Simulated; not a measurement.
# GaHO2: one candidate structure, part 3 of 3

Aim: relax GaHO2 from this start, structure listed in a database for this formula (Pmn2_1, No. 31), and see where it ends.

DFT PBE, scalar-relativistic, plane waves, PAW.

## (4) Full relaxation

The input, input.yaml:

```yaml
crystal:
  lattice:
    - [2.999408945, 0.0, 0.0]
    - [0.0, 4.401390914, 0.0]
    - [0.0, 0.0, 4.991038517]
  atoms:
    - { symbol: Ga, position: [0.5, 0.2205331964, 0.5025606682] }
    - { symbol: Ga, position: [0.0, 0.7794668036, 0.0025606682] }
    - { symbol: H, position: [0.5, 0.3123208695, 0.0184354352] }
    - { symbol: H, position: [0.0, 0.6876791305, 0.5184354352] }
    - { symbol: O, position: [0.0, 0.5008065858, 0.6407581508] }
    - { symbol: O, position: [0.5, 0.4991934142, 0.1407581508] }
    - { symbol: O, position: [0.0, 0.9910007593, 0.3515457458] }
    - { symbol: O, position: [0.5, 0.0089992407, 0.8515457458] }
basis:
  ecutwfc: 420
kpoints:
  mp_grid: { grid: [8, 6, 6] }
hamiltonian:
  xc: pbe
scf:
  occupations: { method: gaussian, width: 0.02 }
output:
  forces: true
  stress: true
  eigenvalues: true
relax:
  adjacent_minimum: "off"
  f_tol: 0.01
  max_steps: 80
  cell: { stress_tol: 0.05 }
```

Started as:

```bash
dft run input.yaml --threads 1 --pin off --max-ram 2560MiB --backend cpu --events-out ev --progress --plain --runs-dir out
```

Log:

```text
Warning: RAYON_NUM_THREADS=1 ignored (pool sized by the plan → 1); use --threads N
Engine: dft, aarch64-unknown-linux-gnu
Pseudopotentials: kind: paw
Pseudopotential: Ga, paw, valence charge 13, recommended cutoff 420 eV (normal), Ga.paw
Pseudopotential: H, paw, valence charge 1, recommended cutoff 420 eV (normal), H.paw
Pseudopotential: O, paw, valence charge 6, recommended cutoff 420 eV (normal), O.paw
Functional definition: PBE
  parameter kappa = 0.804
  parameter beta = 0.06672455060314922
  exchange = pbe_x(kappa = kappa, mu = beta*pi^2/3)
  correlation = pbe_c(beta = beta)
Crystal: 8 atoms, lattice volume = 65.890 Å³
Basis set: ecut = 420 eV, 1269 PW (Γ), exchange–correlation on 48×60×72 points (8 copies of the dense FFT grid, shifted against one another)
Bands: 34, of which v1, the nominal top of the filled ones, is band 26 counted from 1 (25 counted from 0)
Symmetry: 4 space group operations
Space group: Pmn21 (ITA 31), of the structure as read, at distance tolerance 4.0e-5 Å
k-points: 80 of 288 (time reversal used)
Non-local potential: Ga, projectors of the file, l = 0: 2, l = 1: 2, l = 2: 3, l = 3: 1
Non-local potential: H, projectors of the file, l = 0: 2, l = 1: 1
Non-local potential: O, projectors of the file, l = 0: 2, l = 1: 2, l = 2: 1
PAW form: soft (Blöchl's): semilocal exchange-correlation on the pseudo side does not see the compensation charge
PAW one-centre angular grid: Ga, 590 points (default); XC on 64 Gauss nodes
PAW one-centre angular grid: H, 110 points (default); XC on 64 Gauss nodes
PAW one-centre angular grid: O, 110 points (default); XC on 64 Gauss nodes
Initial density: superposition of atomic densities (neutral atoms: chi_scale 0, normalization atom), corrected by the library's trained network
Initial wavefunctions: pseudopotential atomic-orbital guess
Functional: x = pbe(κ = 0.804, μ = 0.2195149727645171), c = pbe(β = 0.06672455060314922)
SCF iter   1: F=—  HF=-9869.789802 eV  |F-HF|=—  |Δ(HF+E_count)|=         —  Δρ=1.85e-3  dr2=1.44e-3  ethr=1.77e-3  ⟨swp⟩=6.0  Hψ=10294  notcnv=0
preconditioner: auto → Resta (q_TF=auto, 2.623 Å⁻¹)  ε∞=4.1  [insulator: Δε(μ)=3.005 eV  Ē_g=18.751 eV  σ=0.020 eV  W_gap=1.00  n_scr=20 (ndim 8)  ℏωp=33.0 eV  f_vac=0.018  D(μ)=0.00/eV (n_scr^D=0)  ε∞_Penn≈4.1]
SCF iter   2: F=—  HF=-9869.789551 eV  |F-HF|=—  |Δ(HF+E_count)|=   2.50e-4  Δρ=8.60e-4  dr2=2.46e-4  ethr=2.77e-6  ⟨swp⟩=2.0  Hψ=5546  notcnv=0  defer=202
SCF iter   3: F=—  HF=-9869.789643 eV  |F-HF|=—  |Δ(HF+E_count)|=   9.14e-5  Δρ=3.42e-4  dr2=5.29e-5  ethr=4.73e-7  ⟨swp⟩=2.0  Hψ=3365  notcnv=0  defer=202
SCF iter   4: F=—  HF=-9869.789647 eV  |F-HF|=—  |Δ(HF+E_count)|=   4.41e-6  Δρ=8.38e-5  dr2=3.47e-6  ethr=1.02e-7  ⟨swp⟩=2.2  Hψ=4330  notcnv=0  defer=202
SCF iter   5: F=—  HF=-9869.789648 eV  |F-HF|=—  |Δ(HF+E_count)|=   7.90e-7  Δρ=3.56e-5  dr2=6.84e-7  ethr=6.67e-9  ⟨swp⟩=2.0  Hψ=3908  notcnv=0  defer=202
SCF iter   6: F=-9869.789648 eV  HF=-9869.789648 eV  |F-HF|=3.13e-8  |Δ(HF+E_count)|=   3.92e-7  Δρ=9.39e-6  dr2=4.13e-8  ethr=1.92e-10  ⟨swp⟩=7.7  Hψ=12827  notcnv=0
SCF 1 converged in 6 iterations: F = -9869.789648 eV  dr2 = 4.13e-8
relax step   1: F+E_penalty+E_count = -9869.78964825 eV  Δ(F+E_penalty+E_count) = +0.000e0 eV  max|allowed force component| = 9.537e-3 eV/Å  Δτ_max = 0.0000 Å  P = +0.057 GPa  Ω = 65.890 Å³  (6 SCF iters, dr2 threshold 1.00e-7 eV, accepted)
Crystal: 8 atoms, lattice volume = 65.901 Å³
Basis set: ecut = 420 eV, 1273 PW (Γ), exchange–correlation on 48×60×72 points (8 copies of the dense FFT grid, shifted against one another)
Initial density: handed on by an earlier stage of this run
Initial wavefunctions: those handed on with the density
iter 1 solved again at ethr=8.13e-9 eV; its pass at ethr=3.10e-3 eV (dr2=4.23e-6 eV) is discarded
SCF iter   1: F=—  HF=-9869.789647 eV  |F-HF|=—  |Δ(HF+E_count)|=         —  Δρ=1.43e-4  dr2=5.14e-6  ethr=8.13e-9  ⟨swp⟩=3.0  Hψ=12650  notcnv=0
preconditioner: auto → Resta (q_TF=auto, 2.623 Å⁻¹)  ε∞=4.1  [insulator: Δε(μ)=2.999 eV  Ē_g=18.752 eV  σ=0.020 eV  W_gap=1.00  n_scr=20 (ndim 8)  ℏωp=33.0 eV  f_vac=0.018  D(μ)=0.00/eV (n_scr^D=0)  ε∞_Penn≈4.1]
SCF iter   2: F=—  HF=-9869.789621 eV  |F-HF|=—  |Δ(HF+E_count)|=   2.63e-5  Δρ=7.42e-5  dr2=1.51e-6  ethr=8.13e-9  ⟨swp⟩=2.1  Hψ=4642  notcnv=0
SCF iter   3: F=—  HF=-9869.789621 eV  |F-HF|=—  |Δ(HF+E_count)|=   1.11e-7  Δρ=1.82e-5  dr2=1.69e-7  ethr=2.91e-9  ⟨swp⟩=2.2  Hψ=4818  notcnv=0
SCF iter   4: F=-9869.789621 eV  HF=-9869.789621 eV  |F-HF|=5.97e-10  |Δ(HF+E_count)|=   1.92e-8  Δρ=6.30e-6  dr2=1.72e-8  ethr=2.16e-10  ⟨swp⟩=4.7  Hψ=9065  notcnv=0
SCF 2 converged in 4 iterations: F = -9869.789621 eV  dr2 = 1.72e-8
relax step   2: F+E_penalty+E_count = -9869.78962084 eV  Δ(F+E_penalty+E_count) = +2.741e-5 eV  max|allowed force component| = 8.349e-3 eV/Å  Δτ_max = 0.0006 Å  P = +0.024 GPa  Ω = 65.901 Å³  energy of the carried Pulay correction = -6.130e-5 eV  (4 SCF iters, dr2 threshold 1.12e-7 eV, accepted)
Crystal: 8 atoms, lattice volume = 65.911 Å³
iter 1 solved again at ethr=3.11e-9 eV; its pass at ethr=3.10e-3 eV (dr2=1.62e-6 eV) is discarded
SCF iter   1: F=—  HF=-9869.789600 eV  |F-HF|=—  |Δ(HF+E_count)|=         —  Δρ=7.59e-5  dr2=1.67e-6  ethr=3.11e-9  ⟨swp⟩=2.5  Hψ=11491  notcnv=0
preconditioner: auto → Resta (q_TF=auto, 2.623 Å⁻¹)  ε∞=4.1  [insulator: Δε(μ)=2.998 eV  Ē_g=18.751 eV  σ=0.020 eV  W_gap=1.00  n_scr=20 (ndim 8)  ℏωp=33.0 eV  f_vac=0.018  D(μ)=0.00/eV (n_scr^D=0)  ε∞_Penn≈4.1]
SCF iter   2: F=—  HF=-9869.789573 eV  |F-HF|=—  |Δ(HF+E_count)|=   2.70e-5  Δρ=3.60e-5  dr2=3.63e-7  ethr=3.11e-9  ⟨swp⟩=2.0  Hψ=4588  notcnv=0
SCF iter   3: F=—  HF=-9869.789573 eV  |F-HF|=—  |Δ(HF+E_count)|=   4.92e-8  Δρ=7.16e-6  dr2=2.56e-8  ethr=6.97e-10  ⟨swp⟩=2.7  Hψ=4970  notcnv=0
SCF iter   4: F=-9869.789573 eV  HF=-9869.789573 eV  |F-HF|=2.00e-10  |Δ(HF+E_count)|=   2.97e-9  Δρ=2.59e-6  dr2=3.59e-9  ethr=1.45e-11  ⟨swp⟩=4.7  Hψ=9261  notcnv=0
SCF 3 converged in 4 iterations: F = -9869.789573 eV  dr2 = 3.59e-9
relax step   3: F+E_penalty+E_count = -9869.78957263 eV  Δ(F+E_penalty+E_count) = +4.821e-5 eV  max|allowed force component| = 5.296e-3 eV/Å  Δτ_max = 0.0003 Å  P = -0.001 GPa  Ω = 65.911 Å³  energy of the carried Pulay correction = -1.192e-4 eV  (4 SCF iters, dr2 threshold 7.53e-9 eV, accepted)
Initial wavefunctions: pseudopotential atomic-orbital guess (no wavefunctions were taken with the density)
iter 1 solved again at ethr=3.69e-8 eV; its pass at ethr=3.10e-3 eV (dr2=1.92e-5 eV) is discarded
SCF iter   1: F=—  HF=-9869.789739 eV  |F-HF|=—  |Δ(HF+E_count)|=         —  Δρ=2.97e-5  dr2=2.07e-8  ethr=3.69e-8  ⟨swp⟩=3.9  Hψ=18435  notcnv=0
SCF iter   2: F=—  HF=-9869.789717 eV  |F-HF|=—  |Δ(HF+E_count)|=   2.22e-5  Δρ=1.50e-5  dr2=5.98e-9  ethr=3.98e-11  ⟨swp⟩=2.5  Hψ=4979  notcnv=0
SCF iter   3: F=—  HF=-9869.789718 eV  |F-HF|=—  |Δ(HF+E_count)|=   1.51e-6  Δρ=1.99e-6  dr2=9.53e-10  ethr=1.15e-11  ⟨swp⟩=3.0  Hψ=4933  notcnv=0
SCF iter   4: F=-9869.789718 eV  HF=-9869.789718 eV  |F-HF|=2.86e-10  |Δ(HF+E_count)|=   1.09e-8  Δρ=4.32e-7  dr2=5.97e-11  ethr=1.00e-12  ⟨swp⟩=3.4  Hψ=11633  notcnv=0
SCF 4 converged in 4 iterations: F = -9869.789718 eV  dr2 = 5.97e-11
relax step   4: F+E_penalty+E_count = -9869.78971816 eV  Δ(F+E_penalty+E_count) = -1.455e-4 eV  max|allowed force component| = 5.330e-3 eV/Å  Δτ_max = 0.0000 Å  P = +0.002 GPa  Ω = 65.911 Å³  stress off target by 2.83e-2 GPa  SCF on the basis re-selected at this cell (its energy is not comparable with the rows above)  (4 SCF iters)
basis re-selected at this cell: Δ(F+E_penalty+E_count) = -1.455e-4 eV, ΔP = +0.003 GPa vs the last step (what re-selecting the basis moved, of the pressure what is left beyond the Pulay correction that the steps carried, after the strain that the cell walked since its last selection, with what the two solves' SCF thresholds leave and, on support functions, any second-order correction that the steps lacked; it is no measure of the basis error at this ecutwfc). This SCF's stress stands 2.83e-2 GPa from its target on what of the cell is left free (relax.cell.stress_tol is 5.00e-2 GPa) and its largest allowed force component is 5.33e-3 eV/Å (relax.f_tol is 1.00e-2 eV/Å): within both
SCF converged after 4 iterations
Free energy (F): -9869.789718 eV
Harris-Foulkes:  -9869.789718 eV  (|F-HF|=2.86e-10)
Internal energy: -9869.789718 eV  (E = F + TS)
E sigma→0 (E₀):  -9869.789718 eV
Fermi energy:    8.454736 eV
--- Per-component energies (eV) ---
  E_band       = -92.838241
  E_kinetic    = 962.099793
  E_local      = -4933.836925  (includes V_loc(G=0)·N_el)
  E_nonlocal   = 1062.901314
  E_hartree    = 2165.606972
  E_xc         = -446.986787
  E_vxc        = -511.389616  (∫ρ·V_xc dr)
  E_paw        = -4633.161442  (= ΣΔE_a)
  E_vpaw       = -1003.834219  (= ΣTr[D̂ρ^β])
  E_aug_tail   = 0.007442  (compensation charges beyond the density's cutoff)
  E_ewald      = -4046.420087
  E_smearing   = -0.000000  (= −TS)
  E_closure    = -0.000000  (closes the sum)
  Σ components = -9869.789718   (vs F -9869.789718, Δ=0.00e0)
--- Forces (eV/Å), atoms counted from 1 ---
  atom   1  Ga     0.00000000     0.00066007    -0.00421260
  atom   2  Ga     0.00000000    -0.00066007    -0.00421260
  atom   3  H     -0.00000000    -0.00036774     0.00012331
  atom   4  H     -0.00000000     0.00036774     0.00012331
  atom   5  O     -0.00000000    -0.00219082    -0.00124018
  atom   6  O      0.00000000     0.00219082    -0.00124018
  atom   7  O      0.00000000     0.00294917     0.00532965
  atom   8  O      0.00000000    -0.00294917     0.00532965
  max |Σ_I F_I| component: 3.78e-7 eV/Å
--- Stress (GPa, compression-positive) ---
       -0.025403      -0.000000       0.000000
       -0.000000       0.003275       0.000000
        0.000000       0.000000       0.028287
  P = ⅓ Tr σ = 0.0021 GPa (0.021 kbar)
--- Band table (eV; the first three rows and the last of 80) ---
  k-point 0: bands = ["-12.2232", "-10.9773", "-9.6616", "-9.5816", "-5.7738", "-5.5928", "-5.5655", "-5.5648", "-5.5413", "-5.4131", "-5.3821", "-5.3718", "-5.3492", "-4.8636", "-0.2421", "1.7140", "1.8962", "2.8836", "4.4633", "4.5305", "5.9726", "6.0532", "6.6695", "6.6803", "6.7229", "6.9460", "9.9537", "14.4056", "14.8875", "16.2043", "17.7100", "19.2287", "19.6618", "19.9659"]
  k-point 1: bands = ["-12.1493", "-11.0691", "-9.6621", "-9.5996", "-5.7328", "-5.5869", "-5.5639", "-5.5633", "-5.5248", "-5.4099", "-5.3840", "-5.3723", "-5.3527", "-4.9149", "-0.1342", "1.6518", "1.8446", "3.1348", "4.5016", "4.5465", "5.8283", "5.8906", "6.5284", "6.6753", "6.6846", "6.7256", "10.4910", "14.2736", "15.2784", "16.2736", "17.8302", "19.1874", "19.7124", "19.8562"]
  k-point 2: bands = ["-11.9406", "-11.3162", "-9.6616", "-9.6324", "-5.6408", "-5.5758", "-5.5605", "-5.5601", "-5.4876", "-5.4191", "-5.3723", "-5.3610", "-5.3521", "-5.0541", "0.1593", "1.1294", "2.3020", "3.7799", "3.9712", "4.7834", "5.5346", "5.5521", "6.0133", "6.5261", "6.7222", "6.7685", "11.6029", "13.7481", "16.2281", "16.5660", "17.9474", "18.9940", "19.2159", "20.0498"]
  k-point 79: bands = ["-11.0241", "-11.0241", "-9.7026", "-9.7026", "-5.5258", "-5.5258", "-5.4435", "-5.4435", "-5.4135", "-5.4135", "-5.3075", "-5.3075", "-5.0082", "-5.0082", "0.6933", "0.6933", "1.4036", "1.4036", "3.8867", "3.8867", "5.3179", "5.3179", "5.4877", "5.4877", "6.4612", "6.4612", "13.2400", "13.2400", "16.3573", "16.3573", "19.0610", "19.0610", "19.8875", "19.8875"]
--- Relaxed structure (3 steps of the walk, 3 accepted, 1 SCFs on fresh bases) ---
  F+E_penalty+E_count = -9869.78971816 eV   max|allowed force component| = 5.330e-3 eV/Å   (the final SCF, on the basis selected at the relaxed cell)
  cell:  # Å, volume = 65.9114 Å³
    - [2.999138708918869, 0.0, 0.0]
    - [0.0, 4.39997745350664, 0.0]
    - [0.0, 0.0, 4.994749749625592]
  atoms:
    - { symbol: Ga, position: [0.49999999999999994, 0.22060808554244526, 0.5025566148905227] }
    - { symbol: Ga, position: [0.0, 0.7793919144575548, 0.0025566148905227016] }
    - { symbol: H, position: [0.49999999999999994, 0.3122235572196869, 0.018464161336137843] }
    - { symbol: H, position: [0.0, 0.6877764427803132, 0.5184641613361378] }
    - { symbol: O, position: [0.0, 0.5008902959923598, 0.6407721433425684] }
    - { symbol: O, position: [0.49999999999999994, 0.4991097040076403, 0.14077214334256846] }
    - { symbol: O, position: [0.0, 0.9911312964331034, 0.351507080430771] }
    - { symbol: O, position: [0.49999999999999994, 0.008868703566896662, 0.8515070804307711] }
```

Wall time 69 s (1 thread of Arm Neoverse V1, shared host); peak memory 0.4 GiB.

Relaxation path:

| step | E - E(step 1) (eV/cell) | largest force component (eV/Å) | pressure (GPa) | volume (Å³) |
| --- | --- | --- | --- | --- |
| 1 | 0.0000 | 0.0095 | 0.06 | 65.89 |
| 2 | 0.0000 | 0.0083 | 0.02 | 65.90 |
| 3 | 0.0001 | 0.0053 | 0.00 | 65.91 |
| 4 | -0.0001 | 0.0053 | 0.00 | 65.91 |

Step 1 is the start. Step 4 repeats the geometry before it on a plane-wave basis chosen anew for that cell, so its energy need not be comparable with the rows above.

|  | before | after | change |
| --- | --- | --- | --- |
| a (Å) | 2.999 | 2.999 | 0.0 % |
| b (Å) | 4.401 | 4.400 | 0.0 % |
| c (Å) | 4.991 | 4.995 | +0.1 % |
| volume (Å³/atom) | 8.24 | 8.24 | 0.0 % |
| shortest distance (Å) | 1.024 | 1.024 | 0.0 % |
| space group (0.01 Å) | Pmn2_1 | Pmn2_1 | same |

Forces and stress were held to the start's 4 operations: a distortion of lower symmetry was not tested.

## (5) Results

The summary covers parts 1 to 3. Changes of volume or cell count from the first structure of part 1.

Formation energies count from the elements, computed with the same settings in runs not shown here.

| quantity | value |
| --- | --- |
| cell | a = 2.999 Å, b = 4.400 Å, c = 4.995 Å, α = 90.00°, β = 90.00°, γ = 90.00° |
| space group | Pmn2_1 (No. 31) |
| volume | 8.24 Å³/atom |
| gap on the mesh | 3.00 eV |
| formation energy from the elements | -1.516 eV/atom |

In words: The space group stayed Pmn2_1, and from the first guess the volume went from 7.87 to 8.24 Å³/atom. With -1.52 eV/atom it lies under the elements, which doesn't yet make it stable against other compounds of them.

These are semilocal Kohn-Sham gaps, which aren't the measured quantity. Such gaps usually fall short of the measured ones.
